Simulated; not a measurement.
# SnS (Fm-3m): a series of runs

One crystal, SnS, is run at these levels: LDA; tasks: single point, equation of state.

Program: an electronic-structure code. These are calculated values, not measurements. Logs are shortened: lines on timing, memory, paths and dates and some standing lists are left out, and cuts for length are marked.

**1. The crystal as given**

It takes space group Fm-3m (No. 225, cubic). The conventional cell has a = 5.800 Å, b = 5.800 Å, c = 5.800 Å, α = 90.00°, β = 90.00°, γ = 90.00°. Sn (site symmetry m-3m) has 6 S at 2.90 Å as nearest neighbours. Around S (site symmetry m-3m) lie 6 Sn at 2.90 Å.

Measurements of this composition are mostly on another form, of space group No. 62.

**2. Single point, LDA, 22.93 Å³/atom (volume scaled by 0.94)**

input.yaml reads:

```yaml
crystal:
  lattice:
    - [0.0, 2.8407997153, 2.8407997153]
    - [2.8407997153, 0.0, 2.8407997153]
    - [2.8407997153, 2.8407997153, 0.0]
  atoms:
    - { symbol: Sn, position: [0.5, 0.5, 0.5] }
    - { symbol: S, position: [0.0, 0.0, 0.0] }
kpoints:
  mp_grid: { grid: [8, 8, 8] }
scf:
  occupations: { method: fermi_dirac, width: 0.05 }
hamiltonian:
  xc: lda
  pseudopotentials: { kind: all_electron, lapw: { basis_error: 0.001 } }
output:
  forces: true
  stress: true
  eigenvalues: true
```

Potentials or basis: all-electron LAPW, scalar-relativistic.

The run is started by

```bash
dft run input.yaml --threads 1 --pin off --max-ram 3072MiB --backend cpu --events-out ev --progress --plain --runs-dir out
```

What it wrote:

```text
Warning: RAYON_NUM_THREADS=1 ignored (pool sized by the plan → 1); use --threads N
LAPW: plane waves up to 7.058 Å⁻¹, error target 1.0e-3 eV per atom; small_component_spin mean_spin; S in spheres of 1.262 Å, 14 of its electrons in bands, Dirac shells []; Sn in spheres of 1.578 Å, 22 of its electrons in bands, Dirac shells [] (how accurate: hamiltonian.pseudopotentials.lapw.basis_error, Limitations)
Engine: dft, x86_64-unknown-linux-gnu
Pseudopotentials: kind: all_electron
Pseudopotential: Sn, LAPW, valence charge 22, lapw/all_electron/scalar/gaussian/Sn, Koelling and Harmon's equation, gaussian nucleus
Pseudopotential: S, LAPW, valence charge 14, lapw/all_electron/scalar/gaussian/S, Koelling and Harmon's equation, gaussian nucleus
Functional definition: SPW92
  exchange = slater_x
  correlation = pw_c
Crystal: 2 atoms, lattice volume = 45.851 Å³
Basis set: ecut = 189.77077815561063 eV, 283 PW (Γ), exchange–correlation at level 2
Bands: 22, of which v1, the nominal top of the filled ones, is band 18 counted from 1 (17 counted from 0)
Symmetry: 48 space group operations
Space group: Fm-3m (ITA 225), of the structure as read, at distance tolerance 3.6e-5 Å
k-points: 29 of 512
Non-local potential: Sn, projectors of the file, none
Non-local potential: S, projectors of the file, none
Initial density: superposition of atomic densities (chi_scale 0.1, normalization cell, long waves kept (reshape's long-wave potential 0.00 eV rms))
Initial wavefunctions: plane waves of lowest kinetic energy (no species holds an atomic orbital)
Functional: x = slater, c = lda
iter 1 solved again at ethr=2.18e-3 eV; its pass at ethr=1.00e-1 eV (dr2=7.85e-1 eV) is discarded
SCF iter   1: F=—  HF=-178776.321496 eV  |F-HF|=—  |Δ(HF+E_count)|=         —  Δρ=2.89e-2  dr2=7.85e-1  ethr=2.18e-3  ⟨swp⟩=2.0  Hψ=4208  notcnv=0
preconditioner: auto → none  [insulator: Δε(μ)=0.639 eV  Ē_g=17.422 eV  σ=0.050 eV  W_gap=1.00  n_scr=14 (ndim 8)  ℏωp=24.5 eV  f_vac=0.000  D(μ)=0.00/eV (n_scr^D=0)  ε∞_Penn≈3.0]
iter 2 solved again at ethr=1.24e-4 eV; its pass at ethr=2.18e-3 eV (dr2=4.47e-2 eV) is discarded
SCF iter   2: F=—  HF=-178776.086329 eV  |F-HF|=—  |Δ(HF+E_count)|=   2.35e-1  Δρ=8.93e-3  dr2=4.48e-2  ethr=1.24e-4  ⟨swp⟩=2.0  Hψ=3413  notcnv=0
SCF iter   3: F=—  HF=-178776.040721 eV  |F-HF|=—  |Δ(HF+E_count)|=   4.56e-2  Δρ=3.99e-3  dr2=9.36e-3  ethr=1.24e-4  ⟨swp⟩=2.3  Hψ=2038  notcnv=0
SCF iter   4: F=—  HF=-178776.038799 eV  |F-HF|=—  |Δ(HF+E_count)|=   1.92e-3  Δρ=4.23e-4  dr2=7.16e-5  ethr=2.60e-5  ⟨swp⟩=2.0  Hψ=1915  notcnv=0
SCF iter   5: F=—  HF=-178776.038712 eV  |F-HF|=—  |Δ(HF+E_count)|=   8.67e-5  Δρ=9.88e-5  dr2=5.66e-6  ethr=1.99e-7  ⟨swp⟩=2.0  Hψ=1915  notcnv=0
SCF iter   6: F=—  HF=-178776.038710 eV  |F-HF|=—  |Δ(HF+E_count)|=   2.47e-6  Δρ=1.80e-5  dr2=2.00e-7  ethr=1.57e-8  ⟨swp⟩=2.0  Hψ=1915  notcnv=0
SCF iter   7: F=-178776.038710 eV  HF=-178776.038710 eV  |F-HF|=2.18e-9  |Δ(HF+E_count)|=   2.56e-9  Δρ=3.15e-6  dr2=5.45e-9  ethr=5.56e-10  ⟨swp⟩=2.0  Hψ=1915  notcnv=0
SCF 1 converged in 7 iterations: F = -178776.038710 eV  dr2 = 5.45e-9
SCF converged after 7 iterations
Free energy (F): -178776.038710 eV
Harris-Foulkes:  -178776.038710 eV  (|F-HF|=2.18e-9)
Internal energy: -178776.038674 eV  (E = F + TS)
E sigma→0 (E₀):  -178776.038692 eV
Entropy (-TS):   -0.000036 eV (-0.018 meV/atom)
Fermi energy:    11.563883 eV
--- Per-component energies (eV) ---
  E_band       = -1948.415092
  E_kinetic    = 187454.605551
  E_xc         = -5015.692013
  E_electrostatic = -361214.952213  (all electrons and nuclei)
  E_smearing   = -0.000036  (= −TS)
  E_closure    = 0.000000  (closes the sum)
  E_atoms      = -178765.997929  (free atoms, spherical and without spin; not in F)
  Σ components = -178776.038710   (vs F -178776.038710, Δ=0.00e0)
  Basis errors (estimates in eV, not in F): energy 3.3e-4 per atom: plane waves 3.2e-4 (1.8e-4 summed), levels above the bands 6.5e-51, relativity 1.1e-9, radial functions 1.3e-5, core shells 8.3e-10; eigenvalues (radial functions only) 4.8e-6; not estimated: angular momenta, meshes, grids; target (lapw.basis_error) 1.0e-3; muffin-tin radii S 1.262 Å, Sn 1.578 Å
--- Forces (eV/Å), atoms counted from 1 ---
  atom   1  Sn     0.00000000    -0.00000000    -0.00000000
  atom   2  S     -0.00000000     0.00000000     0.00000000
  max |Σ_I F_I| component: 2.94e-31 eV/Å
--- Stress (GPa, compression-positive) ---
        0.283767       0.000000      -0.000000
        0.000000       0.283767      -0.000000
       -0.000000      -0.000000       0.283767
  P = ⅓ Tr σ = 0.2838 GPa (2.838 kbar)
--- Band table (eV; the first three rows and the last of 29) ---
  k-point 0: bands = ["-193.5926", "-139.2948", "-139.2948", "-139.2948", "-117.7702", "-73.6921", "-73.6921", "-73.6921", "-10.1428", "-10.1428", "-10.1428", "-10.1424", "-10.1424", "-3.0797", "6.6593", "8.6003", "8.6003", "8.6003", "16.3477", "16.3477", "16.3477", "17.1713"]
  k-point 1: bands = ["-193.5926", "-139.2948", "-139.2948", "-139.2948", "-117.7702", "-73.6921", "-73.6921", "-73.6921", "-10.1447", "-10.1447", "-10.1422", "-10.1389", "-10.1389", "-2.9375", "5.7753", "8.6213", "8.6213", "9.3368", "15.1364", "15.3552", "15.3552", "17.4092"]
  k-point 2: bands = ["-193.5926", "-139.2948", "-139.2948", "-139.2948", "-117.7702", "-73.6921", "-73.6921", "-73.6921", "-10.1500", "-10.1500", "-10.1409", "-10.1296", "-10.1296", "-2.5450", "4.3702", "8.6905", "8.6905", "10.3054", "13.6816", "14.0031", "14.0031", "17.7227"]
  k-point 28: bands = ["-193.5926", "-139.2948", "-139.2948", "-139.2948", "-117.7702", "-73.6922", "-73.6922", "-73.6921", "-10.1807", "-10.1397", "-10.1327", "-10.1327", "-10.1077", "-1.3174", "4.1029", "5.8956", "5.8956", "10.3165", "13.0820", "15.8197", "15.8197", "19.1669"]
```

Run time: 4.4 s. Hardware: 1 thread of Intel Xeon Platinum 8375C at 2.90GHz (Ice Lake), shared host; peak memory 0.31 GiB.

What came out:

- Free energy: -178776.0387 eV
- Pressure: 0.3 GPa
- Band gap on the k mesh: 0.73 eV, indirect (least direct gap 0.84 eV)

Caveat: spin-orbit coupling is left out, which moves the levels of the heavy elements.

**3. Single point, LDA, 23.41 Å³/atom (volume scaled by 0.96)**

input.yaml, as its differences from that of step 2:

```diff
@@ -2,5 +2,5 @@
   lattice:
-    - [0.0, 2.8407997153, 2.8407997153]
-    - [2.8407997153, 0.0, 2.8407997153]
-    - [2.8407997153, 2.8407997153, 0.0]
+    - [0.0, 2.8608060062, 2.8608060062]
+    - [2.8608060062, 0.0, 2.8608060062]
+    - [2.8608060062, 2.8608060062, 0.0]
   atoms:
```

Potentials or basis: all-electron LAPW, scalar-relativistic.

The run is started by

```bash
dft run input.yaml --threads 1 --pin off --max-ram 3072MiB --backend cpu --events-out ev --progress --plain --runs-dir out
```

It took 4.5 s on 1 thread of Intel Xeon Platinum 8375C at 2.90GHz (Ice Lake), shared host; peak memory 0.31 GiB.

It converged, with:

```
Free energy            : -178776.0363 eV
Pressure               : -1.1 GPa
Band gap on the k mesh : 0.70 eV, indirect (least direct gap 0.86 eV)
```

Caveat: spin-orbit coupling is left out, which moves the levels of the heavy elements.

**4. Single point, LDA, 23.90 Å³/atom (volume scaled by 0.98)**

input.yaml, as its differences from that of step 3:

```diff
@@ -2,5 +2,5 @@
   lattice:
-    - [0.0, 2.8608060062, 2.8608060062]
-    - [2.8608060062, 0.0, 2.8608060062]
-    - [2.8608060062, 2.8608060062, 0.0]
+    - [0.0, 2.8805363263, 2.8805363263]
+    - [2.8805363263, 0.0, 2.8805363263]
+    - [2.8805363263, 2.8805363263, 0.0]
   atoms:
```

The run is started by

```bash
dft run input.yaml --threads 1 --pin off --max-ram 3072MiB --backend cpu --events-out ev --progress --plain --runs-dir out
```

It took 4.2 s on 1 thread of Intel Xeon Platinum 8375C at 2.90GHz (Ice Lake), shared host; peak memory 0.31 GiB.

It converged, with:

```yaml
Free_energy: -178776.0260 eV
Pressure: -2.3 GPa
Band_gap_on_the_k_mesh: 0.68 eV, indirect (least direct gap 0.78 eV)
```

Caveat: spin-orbit coupling is left out, which moves the levels of the heavy elements.

**5. Single point, LDA, 24.39 Å³/atom**

input.yaml, as its differences from that of step 4:

```diff
@@ -2,5 +2,5 @@
   lattice:
-    - [0.0, 2.8805363263, 2.8805363263]
-    - [2.8805363263, 0.0, 2.8805363263]
-    - [2.8805363263, 2.8805363263, 0.0]
+    - [0.0, 2.9, 2.9]
+    - [2.9, 0.0, 2.9]
+    - [2.9, 2.9, 0.0]
   atoms:
```

The run is started by

```bash
dft run input.yaml --threads 1 --pin off --max-ram 3072MiB --backend cpu --events-out ev --progress --plain --runs-dir out
```

It took 4.1 s on 1 thread of Intel Xeon Platinum 8375C at 2.90GHz (Ice Lake), shared host; peak memory 0.31 GiB.

It converged, with:

| Item | Value |
| --- | --- |
| Free energy | -178776.0088 eV |
| Pressure | -3.4 GPa |
| Band gap on the k mesh | 0.66 eV, indirect (least direct gap 0.68 eV) |

Caveat: spin-orbit coupling is left out, which moves the levels of the heavy elements.

**6. Single point, LDA, 24.88 Å³/atom (volume scaled by 1.02)**

input.yaml, as its differences from that of step 5:

```diff
@@ -2,5 +2,5 @@
   lattice:
-    - [0.0, 2.9, 2.9]
-    - [2.9, 0.0, 2.9]
-    - [2.9, 2.9, 0.0]
+    - [0.0, 2.9192058577, 2.9192058577]
+    - [2.9192058577, 0.0, 2.9192058577]
+    - [2.9192058577, 2.9192058577, 0.0]
   atoms:
```

Potentials or basis: all-electron LAPW, scalar-relativistic.

The run is started by

```bash
dft run input.yaml --threads 1 --pin off --max-ram 3072MiB --backend cpu --events-out ev --progress --plain --runs-dir out
```

Wall time 4.2 s (1 thread of Intel Xeon Platinum 8375C at 2.90GHz (Ice Lake), shared host); peak memory 0.31 GiB.

Results (log left out):

```yaml
Free_energy: -178775.9854 eV
Pressure: -4.3 GPa
Band_gap_on_the_k_mesh: 0.59 eV, direct
```

Caveat: spin-orbit coupling is left out, which moves the levels of the heavy elements.

**7. Single point, LDA, 25.36 Å³/atom (volume scaled by 1.04)**

input.yaml, as its differences from that of step 6:

```diff
@@ -2,5 +2,5 @@
   lattice:
-    - [0.0, 2.9192058577, 2.9192058577]
-    - [2.9192058577, 0.0, 2.9192058577]
-    - [2.9192058577, 2.9192058577, 0.0]
+    - [0.0, 2.9381622711, 2.9381622711]
+    - [2.9381622711, 0.0, 2.9381622711]
+    - [2.9381622711, 2.9381622711, 0.0]
   atoms:
```

The run is started by

```bash
dft run input.yaml --threads 1 --pin off --max-ram 3072MiB --backend cpu --events-out ev --progress --plain --runs-dir out
```

Wall time 4.3 s (1 thread of Intel Xeon Platinum 8375C at 2.90GHz (Ice Lake), shared host); peak memory 0.31 GiB.

Results (log left out):

```
Free energy            : -178775.9563 eV
Pressure               : -5.2 GPa
Band gap on the k mesh : 0.50 eV, direct
```

Caveat: spin-orbit coupling is left out, which moves the levels of the heavy elements.

**8. Single point, LDA, 25.85 Å³/atom (volume scaled by 1.06)**

input.yaml, as its differences from that of step 7:

```diff
@@ -2,5 +2,5 @@
   lattice:
-    - [0.0, 2.9381622711, 2.9381622711]
-    - [2.9381622711, 0.0, 2.9381622711]
-    - [2.9381622711, 2.9381622711, 0.0]
+    - [0.0, 2.956877185, 2.956877185]
+    - [2.956877185, 0.0, 2.956877185]
+    - [2.956877185, 2.956877185, 0.0]
   atoms:
```

The run is started by

```bash
dft run input.yaml --threads 1 --pin off --max-ram 3072MiB --backend cpu --events-out ev --progress --plain --runs-dir out
```

Run time: 4.5 s. Hardware: 1 thread of Intel Xeon Platinum 8375C at 2.90GHz (Ice Lake), shared host; peak memory 0.31 GiB.

Results (log left out):

- Free energy: -178775.9221 eV
- Pressure: -6.0 GPa
- Band gap on the k mesh: 0.42 eV, direct

Caveat: spin-orbit coupling is left out, which moves the levels of the heavy elements.

**9. Equation of state, LDA**

Potentials or basis: all-electron LAPW, scalar-relativistic.

This step only gathers the single runs of the series.

Results:

- Equilibrium volume: 23.02 Å³/atom
- Bulk modulus: 66 GPa
- Pressure derivative of the bulk modulus: 4.1

Energy against volume, from the lowest point:
```
volume (Å³/atom)  energy (meV/atom)
          22.926               0.00
          23.413               1.22
          23.901               6.34
          24.389              14.94
          24.877              26.67
          25.365              41.22
          25.852              58.29
```
